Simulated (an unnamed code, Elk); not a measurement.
**Where the states of CsBr lie**

```
CELL_PARAMETERS angstrom
4.28600 0.00000 0.00000
0.00000 4.28600 0.00000
0.00000 0.00000 4.28600
ATOMIC_POSITIONS crystal
Cs 0.00000 0.00000 0.00000
Br 0.50000 0.50000 0.50000
```

The cell is COD entry 9008788, as deposited and not checked against the literature; nothing was relaxed. It is an old determination, and later ones may differ.

Spin–orbit coupling is left out, though it moves levels of the heavy atoms by tenths of an eV or more.

Level of theory: DFT, PBE, all-electron APW+lo, Dirac cores, scalar-relativistic bands in Elk 11.2.3 with local patches.

Numerical set-up: a Γ-centred 6×6×6 k mesh, Fermi–Dirac smearing of 0.0272 eV, R·Kmax = 8 on the mean sphere radius, lmax = 10, no spin polarisation; local orbitals for empty d or f shells were added to the species files; the unnamed code's LAPW agrees with Elk's plain run of this crystal within 0.15 eV in the gap (where the two part, Elk's levels and gaps are left out).

States per eV and cell, averaged over 0.6 eV, from -12.5 to 7.0 eV, with energies (bin centres) from the valence-band top; empty bins are left out. The partial columns, the largest 4 alone, are parts inside the muffin-tin spheres by angular momentum, or the part between the spheres (interstitial), summed over atoms of an element.

| E (eV) | total | interstitial | Cs p | Br p | Br s |
| --- | --- | --- | --- | --- | --- |
| -12.3 | 3.46 | 0.50 | 0.01 | 0.00 | 2.94 |
| -7.1 | 2.04 | 0.39 | 1.62 | 0.02 | 0.01 |
| -6.5 | 7.19 | 1.20 | 5.92 | 0.04 | 0.02 |
| -5.9 | 1.15 | 0.17 | 0.98 | 0.00 | 0.00 |
| -1.3 | 0.90 | 0.35 | 0.02 | 0.52 | 0.00 |
| -0.7 | 5.07 | 1.81 | 0.14 | 3.06 | 0.00 |
| -0.1 | 4.40 | 1.36 | 0.08 | 2.92 | 0.00 |
| 0.4 | 0.01 | 0.00 | 0.00 | 0.01 | 0.00 |
| 5.1 | 0.18 | 0.13 | 0.00 | 0.00 | 0.00 |
| 5.6 | 1.55 | 1.07 | 0.02 | 0.04 | 0.02 |
| 6.2 | 3.50 | 2.37 | 0.06 | 0.09 | 0.08 |
| 6.8 | 2.19 | 1.44 | 0.05 | 0.09 | 0.05 |

Question: Which of the resolved shells contributes most in the top eV of the valence band?

Answer: Br p, with 63 % of all states there; Cs p follows with 2 %.

Wall time of the runs with 2 atoms in the input: unnamed code, 17 s on one thread of Arm Neoverse V2. The hosts were shared, and the unnamed code was a development build.
